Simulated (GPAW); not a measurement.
Here is a GPAW 26.7.0 calculation.

Contents of run.py:

```python
import numpy as np
from ase.dft.bandgap import bandgap
from ase.io import read, write
from gpaw import GPAW, PW, setup_paths

setup_paths.insert(0, '.')

atoms = read('POSCAR')
atoms.pbc = (True, True, False)

calc = GPAW(mode=PW(450),
            xc='PBEsol',
            kpts={'size': (5, 5, 1), 'gamma': True},
            occupations={'name': 'fermi-dirac', 'width': 0.05},
            nbands=95,
            convergence={'density': 1e-05, 'energy': 1e-05},
            maxiter=150,
            poissonsolver={'dipolelayer': 'xy'},
            txt='gpaw.txt')
atoms.calc = calc
energy = atoms.get_potential_energy()
forces = atoms.get_forces()
calc.write('gs.gpw')
write('result.traj', atoms)
print(f'Energy: {energy:.6f} eV')
print('Forces (eV/A):')
print(forces.round(4))
print('Fermi level:', round(calc.get_fermi_level(), 4), 'eV')
print(f'Gap: {bandgap(calc)[0]:.4f} eV, direct: {bandgap(calc, direct=True)[0]:.4f} eV')

v = calc.get_electrostatic_potential().mean(axis=(0, 1))
z = np.arange(len(v)) * atoms.cell[2, 2] / len(v)
ef = calc.get_fermi_level()
np.savetxt('planar.dat', np.c_[z, v], fmt='%.4f')
below, above = np.interp([1.5, atoms.cell[2, 2] - 1.5], z, v) - ef
print(f'Work functions: bottom {below:.4f} eV, top {above:.4f} eV')
print('Dipole moment:', *calc.get_dipole_moment().round(5), 'e A')
```

The input POSCAR:

```
H2W4S9
1.0
    6.3160015371      0.0000000000      0.0000000000
   -3.1580007687      5.4698177815      0.0000000000
    0.0000000000      0.0000000000     23.1567553070
S W S H
4 4 5 2
Direct
    0.6666666667      0.3333333333      0.2962418486
    0.6666666667      0.8333333333      0.2962418486
    0.1666666667      0.3333333333      0.2962418486
    0.1666666667      0.8333333333      0.2962418486
    0.3333333333      0.1666666667      0.3646441696
    0.3333333333      0.6666666667      0.3646441696
    0.8333333333      0.1666666667      0.3646441696
    0.8333333333      0.6666666667      0.3646441696
    0.6666666667      0.3333333333      0.4314229336
    0.6666666667      0.8333333333      0.4314229336
    0.1666666667      0.3333333333      0.4314229336
    0.1666666667      0.8333333333      0.4314229336
    0.6560624567      0.5028919610      0.6600041804
    0.5000000000      0.5000000000      0.7037581514
    0.5000000000      0.5000000000      0.6162502094
```

Potentials or basis: PAW data sets generated in the run's folder for this functional, pw.

Run with:

```sh
$ gpaw-setup -f PBEsol H S W
$ OMP_NUM_THREADS=1 python run.py
```

(1) Predict the electron affinity of the upper face.

(2) Predict the ionisation potential of the upper face.

(3) What does it give for the band gap on the k mesh?

Answers

(1) 3.69 eV.

(2) 5.85 eV.

(3) 2.16 eV, indirect (least direct gap 2.24 eV).

Caveat: the Fermi level lies in a gap; these data sets are soft for forces on short bonds; spin-orbit coupling is left out, which moves the levels of the heavy elements.

Run time: the PBEsol single point behind this (15 atoms in its input) needed 6 min of wall time on one thread of Intel Xeon 6975P-C (Granite Rapids). The host was shared with other jobs, which can slow a run.
